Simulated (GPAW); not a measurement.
Write an ASE script for GPAW 26.7.0 that does the following.

```yaml
Task: relaxation of cell and atoms
Functional: PBEsol
Potentials_or_basis: PAW data sets generated in the run's folder for this functional
Cutoff: 600 eV
Basis: pw
k_mesh: 9 × 9 × 9
Occupations: fermi-dirac, width 0.05 eV
Spin: no spin polarisation
Target_pressure: 20 GPa
Maxiter: 150
Optimizer: BFGS
Fmax: 0.02 eV/Å
Max_steps: 60
Target_pressure: 20 GPa
Convergence: density=1e-05 forces=0.0001
```

The system is CuPd (Skaergaardite).

```
Pd Cu
1.0
     2.98800    0.00000    0.00000
     0.00000    2.98800    0.00000
     0.00000    0.00000    2.98800
Pd Cu
1 1
Direct
  0.50000 0.50000 0.50000
  0.00000 0.00000 0.00000
```

The input as run:

run.py

```python
from ase import Atoms
from ase.filters import FrechetCellFilter
from ase.io import write
from ase.optimize import BFGS
from ase.units import GPa
from gpaw import GPAW, PW, setup_paths

setup_paths.insert(0, '.')

atoms = Atoms(['Pd', 'Cu'],
              cell=[[2.988, 0.0, 0.0],
                    [0.0, 2.988, 0.0],
                    [0.0, 0.0, 2.988]],
              scaled_positions=[[0.5, 0.5, 0.5],
                                [0.0, 0.0, 0.0]],
              pbc=True)

calc = GPAW(mode=PW(600),
            xc='PBEsol',
            kpts={'size': (9, 9, 9), 'gamma': True},
            occupations={'name': 'fermi-dirac', 'width': 0.05},
            nbands=26,
            convergence={'density': 1e-05, 'forces': 0.0001},
            maxiter=150,
            txt='gpaw.txt')
atoms.calc = calc
opt = BFGS(FrechetCellFilter(atoms, scalar_pressure=20 * GPa), trajectory='relax.traj', logfile='-')
done = opt.run(fmax=0.02, steps=60)
calc.write('gs.gpw')
write('result.traj', atoms)
print('Converged:', done)
print('Cell:', atoms.cell.cellpar().round(4))
print('Volume:', round(atoms.get_volume(), 4))
print(atoms.get_scaled_positions().round(5))
```

Potentials or basis: PAW data sets generated in the run's folder for this functional, pw.

Launch:

```bash
$ gpaw-setup -f PBEsol Cu Pd
$ OMP_NUM_THREADS=1 python run.py
```

It gave:

* Relaxed volume: 11.99 Å³/atom
* Relaxed cell: a = 2.884 Å, b = 2.884 Å, c = 2.884 Å, α = 90.00°, β = 90.00°, γ = 90.00°
* Space group after relaxing (to 0.05 Å): Pm-3m (No. 221)
* Energy change on relaxing (the enthalpy is what falls): +59.0 meV/atom
* Ionic steps: 4
* Pressure after relaxing: 19.7 GPa
* Band gap on the k mesh: none (metal or under the smearing width)

Caveat: with these Cu and Au data sets, volumes or pressures lay over 1.5 % or 2 GPa off other programs in two to four cells of ten; the real-space grid changes only in steps as the cell moves.

Wall time 81 s on 1 thread of Arm Neoverse V1 (shared host), peak memory 0.21 GiB.
